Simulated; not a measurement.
CaAu₅: what symmetry allows forces and stress to be

```xyz
6
Lattice="0.0000 3.8735 3.8735 3.8735 0.0000 3.8735 3.8735 3.8735 0.0000" Properties=species:S:1:pos:R:3 pbc="T T T"
Ca    0.0000    0.0000    0.0000
Au    5.8102    5.8102    5.8102
Au    4.8419    2.9051    4.8419
Au    4.8419    4.9319    2.9051
Au    2.9051    2.9051    2.9051
Au    2.9051    4.8419    4.8419
```

Computed with DFT PBE, scalar-relativistic, plane waves, PAW.

Plane waves to 420 eV, a k mesh through Γ of 8×8×8 on the computed 6-atom cell and Gaussian smearing (0.10 eV); no spin polarisation.

This distorted cell has space group Cm, with 2 operations.

Question: Without a calculation: in which directions can each atom feel a force?

Answer: A force must be left unchanged by every operation that keeps its atom in place, so it lies in the space that those operations leave fixed. Atoms that the group maps onto each other feel forces of one size.
```tsv
atom	site symmetry	operations at the site	equivalent to atom	allowed force (Cartesian)
Ca1	m	2	1	in the plane normal to (0.71, 0.00, 0.71)
Au2	m	2	2	in the plane normal to (0.71, 0.00, 0.71)
Au3	1	1	3	any direction
Au4	m	2	4	in the plane normal to (0.71, 0.00, 0.71)
Au5	1	1	3	any direction
Au6	m	2	6	in the plane normal to (0.71, 0.00, 0.71)
```

That leaves 11 independent force components of 18, tied by 2 conditions that the forces sum to zero, so 9 remain. A relaxation in this cell that keeps the symmetry moves the atoms in these directions alone.

Question: And the stress tensor?

Answer: It must be invariant under the point group, which leaves 4 independent components: xx = zz. Further linear relations between components hold in this frame.

Question: Do the computed values obey this?

Answer: Yes. Forces (eV/Å):
```
Ca1 -0.037  0.076  0.037
Au2 -0.016  0.017  0.016
Au3 -0.121  0.471 -0.521
Au4 -0.468 -0.919  0.468
Au5  0.521  0.471  0.121
Au6  0.121 -0.115 -0.121
```

Stress (GPa, compression positive, xx yy zz yz xz xy): 5.24 5.55 5.24 -0.09 -0.06 0.09. The program imposes the same operations on density, forces and stress, so this confirms the analysis and is no independent test of the calculation.

Spin–orbit coupling is left out, which can shift energies with elements as heavy as these.

Time and hardware: the PBE single point behind this (6 atoms in its input) took 2.8 min on one thread (processor not recorded). Launch command: `dft run input.yaml --threads 1 --pin off --max-ram 1331MiB --backend cpu --events-out ev --progress --plain --runs-dir out`. The program was a development build.
